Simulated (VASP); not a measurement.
TaRu under changes of volume

One of the cells (16.445 Å³/atom); the others are scaled copies at fixed shape and fractional positions:

```
Ta Ru
1.0
     1.66508   -2.35712    0.00000
     1.66508    2.35712    0.00000
     0.00000    0.00000    4.18999
Ta Ru
1 1
Direct
  0.50000 0.50000 0.50000
  0.00000 0.00000 0.00000
```

The cell comes from a database or a generator and needn't be the stable form of this composition.

- Program: VASP 6.6.1
- Functional: PBEsol
- Potentials or basis: VASP PAW PBE potentials, release 64 (Ta_pv, Ru_pv)
- Cutoff: 520 eV
- k mesh: 10 × 10 × 7
- Occupations: fermi-dirac, width 0.05 eV
- Spin: no spin polarisation

```csv
volume (Å³/atom),energy over the lowest point (meV/atom),pressure (GPa)
15.155,8.97,7.5
15.477,0.00,1.5
15.800,2.42,-3.8
16.445,?,?
16.767,66.63,-16.7
17.090,103.76,-20.1
```

Q: What does the run at 16.445 Å³/atom give?

A: Energy over the lowest point 36.76 meV/atom; pressure -12.9 GPa.

Worked out: A Birch-Murnaghan fit of order 3 (a polynomial in V^(-2/3)) to the other rows has its minimum at 15.57 Å³/atom with B0 = V·E''(V) = 266 GPa and B' = 4.5 at fixed shape and positions, which overstates the stiffness. It gives 36.82 meV/atom at 16.445 Å³/atom, against the run's 36.76, and -dE/dV = -12.9 GPa, against -12.9.

Energies are extrapolated to zero smearing.

Caveats: the PAW data sets were made with another functional, which shifts forces and pressure a little.

Timing: 6 timed runs behind this (PBEsol equation of state; inputs of 2 atoms) took 34 to 51 s of wall time each (median 38 s), on one MPI rank of Intel Xeon Platinum 8488C (Sapphire Rapids). Launch command: `mpirun -np 1 vasp_std > vasp.out`. The hosts were shared with other jobs, which can slow a run.
